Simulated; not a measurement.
## Sr₂IN: settings compared

Launch command:

```bash
dft run input.yaml --threads 1 --pin off --max-ram 2560MiB --backend cpu --events-out ev --progress --plain --runs-dir out
```

The input file (plane waves):

```yaml
crystal:
  lattice:
    - [4.00669, 0.0, 0.0]
    - [-2.003345, 3.4699, 0.0]
    - [0.0, -2.313263, 7.688435]
  atoms:
    - { symbol: I, position: [0.0, 0.0, 0.0] }
    - { symbol: Sr, position: [0.22397, 0.44794, 0.67191] }
    - { symbol: Sr, position: [0.77603, 0.55206, 0.32809] }
    - { symbol: "N", position: [0.5, 0.0, 0.5] }
  symmetry: { tolerance: 0.0003 }
kpoints:
  mp_grid: { grid: [5, 5, 5], shift: [0, 0, 0] }
magnetization:
  spin_polarized: false
scf:
  occupations: { method: fermi_dirac }
hamiltonian:
  pseudopotentials: { kind: paw }
  xc: pbe
basis:
  ecutwfc: 420
output:
  forces: true
  stress: true
  eigenvalues: true
relax:
  max_steps: 40
  cell: {}
```

Origin of the cell: a database entry, scaled a little.

The smearing width isn't typed, so it takes its default of 0.1 eV.

Output of this run (shortened):

```
Warning: crystal.lattice misses the space group found at crystal.symmetry.tolerance 3.0e-4 in a digit that the deck types, which is why this is a warning: making the lattice exact moves one o […]
Pseudopotentials: kind: paw
Pseudopotential: I, paw, valence charge 17, recommended cutoff 420 eV (normal), I.paw
Pseudopotential: Sr, paw, valence charge 10, recommended cutoff 420 eV (normal), Sr.paw
Pseudopotential: N, paw, valence charge 5, recommended cutoff 420 eV (normal), N.paw
Functional definition: PBE
  exchange = pbe_x(kappa = kappa, mu = beta*pi^2/3)
  correlation = pbe_c(beta = beta)
Crystal: 4 atoms, lattice volume = 106.891 Å³
Basis set: ecut = 420 eV, 2077 PW (Γ), exchange–correlation on 54×54×108 points (8 copies of the dense FFT grid, shifted against one another)
Bands: 26, of which v1, the nominal top of the filled ones, is band 21 counted from 1 (20 counted from 0)
Symmetry: 12 space group operations
[… 8 lines left out …]
Initial density: superposition of atomic densities (neutral atoms: chi_scale 0, normalization atom), corrected by the library's trained network
Functional: x = pbe(κ = 0.804, μ = 0.219515), c = pbe(β = 0.066725)
SCF iter   1: F=—  HF=-14989.688125 eV  Δρ=8.56e-4  dr2=9.30e-4
SCF iter   2: F=—  HF=-14989.690224 eV  Δρ=5.11e-4  dr2=2.26e-4
SCF iter   3: F=—  HF=-14989.690392 eV  Δρ=2.49e-4  dr2=9.73e-5
SCF iter   4: F=—  HF=-14989.690480 eV  Δρ=1.14e-4  dr2=1.62e-5
SCF iter   5: F=—  HF=-14989.690479 eV  Δρ=5.10e-5  dr2=2.33e-6
SCF iter   6: F=—  HF=-14989.690480 eV  Δρ=1.31e-5  dr2=2.20e-7
SCF iter   7: F=-14989.690480 eV  HF=-14989.690480 eV  Δρ=2.89e-6  dr2=1.04e-8
relax step   1: F+E_penalty+E_count = -14989.690480 eV  Δ(F+E_penalty+E_count) = +0.000e0 eV  max|allowed force component| = 1.224e-1 eV/Å  Δτ_max = 0.0000 Å  P = +1.055 GPa  Ω = 106.891 Å³ […]
relax step   2: F+E_penalty+E_count = -14989.697466 eV  Δ(F+E_penalty+E_count) = -6.986e-3 eV  max|allowed force component| = 1.688e-1 eV/Å  Δτ_max = 0.0348 Å  P = -0.068 GPa  Ω = 110.211 Å³ […]
relax step   3: F+E_penalty+E_count = -14989.673304 eV  Δ(F+E_penalty+E_count) = +2.416e-2 eV  max|allowed force component| = 4.327e-1 eV/Å  Δτ_max = 0.0463 Å  P = -1.338 GPa  Ω = 112.492 Å³ […]
relax step   4: F+E_penalty+E_count = -14989.701383 eV  Δ(F+E_penalty+E_count) = -3.917e-3 eV  max|allowed force component| = 1.720e-3 eV/Å  Δτ_max = 0.0149 Å  P = -0.056 GPa  Ω = 109.846 Å³ […]
relax step   5: F+E_penalty+E_count = -14989.701569 eV  Δ(F+E_penalty+E_count) = -1.856e-4 eV  max|allowed force component| = 4.409e-3 eV/Å  Δτ_max = 0.0004 Å  P = -0.009 GPa  Ω = 109.725 Å³ […]
relax step   6: F+E_penalty+E_count = -14989.703397 eV  Δ(F+E_penalty+E_count) = -1.829e-3 eV  max|allowed force component| = 4.514e-3 eV/Å  Δτ_max = 0.0000 Å  P = +0.013 GPa  Ω = 109.725 Å³  stress off target by 4.69e-2 GPa […]
SCF 6 converged in 7 iterations: F = -14989.703397 eV  dr2 = 2.34e-12
basis re-selected at this cell: Δ(F+E_penalty+E_count) = -1.829e-3 eV, ΔP = +0.023 GPa vs the last step (what re-selecting the basis moved, of the pressure what is left beyond the Pulay corre […]
SCF converged after 7 iterations
Free energy (F): -14989.703397 eV
Harris-Foulkes:  -14989.703397 eV  (|F-HF|=5.46e-12)
Internal energy: -14989.703348 eV  (E = F + TS)
E sigma→0 (E₀):  -14989.703372 eV
Entropy (-TS):   -0.000050 eV (-0.012 meV/atom)
Fermi energy:    8.823785 eV
--- Per-component energies (eV) ---
  E_band       = -522.014991
  E_kinetic    = 807.984471
  E_local      = -3348.037120  (includes V_loc(G=0)·N_el)
  E_nonlocal   = 359.131075
  E_hartree    = 1353.377873
  E_xc         = -536.048503
  E_vxc        = -530.754700  (∫ρ·V_xc dr)
  E_paw        = -10332.636680  (= ΣΔE_a)
  E_vpaw       = -517.094541  (= ΣTr[D̂ρ^β])
  E_aug_tail   = 0.000083  (compensation charges beyond the density's cutoff)
  E_ewald      = -3293.474546
  E_smearing   = -0.000050  (= −TS)
  Σ components = -14989.703397   (vs F -14989.703397, Δ=0.00e0)
--- Forces (eV/Å), atoms counted from 1 ---
  atom   1  I      0.000000    -0.000000     0.000000
  atom   2  Sr     0.000000    -0.000000    -0.004514
  atom   3  Sr     0.000000     0.000000     0.004514
  atom   4  N      0.000000     0.000000     0.000000
  max |Σ_I F_I| component: 3.70e-17 eV/Å
--- Stress (GPa, compression-positive) ---
       -0.003306      -0.000000       0.000000
        0.000000      -0.003306       0.000000
       -0.000000       0.000000       0.046871
  P = ⅓ Tr σ = 0.0134 GPa (0.134 kbar)
--- Relaxed structure (5 steps of the walk, 4 accepted, 1 SCFs on fresh bases) ---
  F+E_penalty+E_count = -14989.703397 eV   max|allowed force component| = 4.514e-3 eV/Å   (the final SCF, on the basis selected at the relaxed cell)
  cell:  # Å, volume = 109.7245 Å³
    - [4.027927, 0.0, 0.0]
    - [-2.013963, 3.488287, -8.317e-7]
    - [0.0, -2.325523, 7.809260]
  atoms:
    - { symbol: I, position: [0.0, -1.504e-19, -2.256e-19] }
    - { symbol: Sr, position: [0.223125, 0.446250, 0.669375] }
    - { symbol: Sr, position: [0.776875, 0.553750, 0.330625] }
    - { symbol: N, position: [0.5, 0.0, 0.500000] }
```

The same input was run again with these changes:

1. `hamiltonian.xc` pbe → revpbe
2. `accuracy` default → high; `scf.eigensolver.kind` default → davidson; `basis.precision` default → f64
3. `scf.lower_state_search` default → light; `scf.occupations.method` fermi_dirac → tetrahedron
4. `kpoints.mp_grid.grid` [5, 5, 5] → [0, 5, 5]; `scf.max_iter` default → 100

| run | end | SCF iterations | volume (Å³/atom) | max force component (eV/Å) | moment (μB) | ΔE(σ→0) (meV/atom) |
| --- | --- | --- | --- | --- | --- | --- |
| base | converged | 40 | 27.43 | 0.005 | – | 0 |
| 1 | converged | 57 | 28.37 | 0.004 | – | – |
| 2 | converged | 42 | 27.43 | 0.005 | – | 0.00 |
| 3 | converged | 53 | 27.43 | 0.005 | – | -0.01 |
| 4 | input refused | 0 | – | – | – | – |

Energies are compared only where functional, datasets, charge and starting cell are the same.

Caveats of the base run: no spin-orbit coupling, though heavy elements are present; the relaxation held the start's symmetry, so the end may be a saddle point.

Run 1: forces of this functional can be a tenth off on datasets made under PBE.
Run 3: forces and stress under tetrahedra may miss the slope of the energy.

The base run ran for 7.8 s on 1 thread of AMD EPYC 9R45 96-Core Processor (Zen 5), with other jobs on the host, peak memory 0.45 GiB, from the program's own first density.
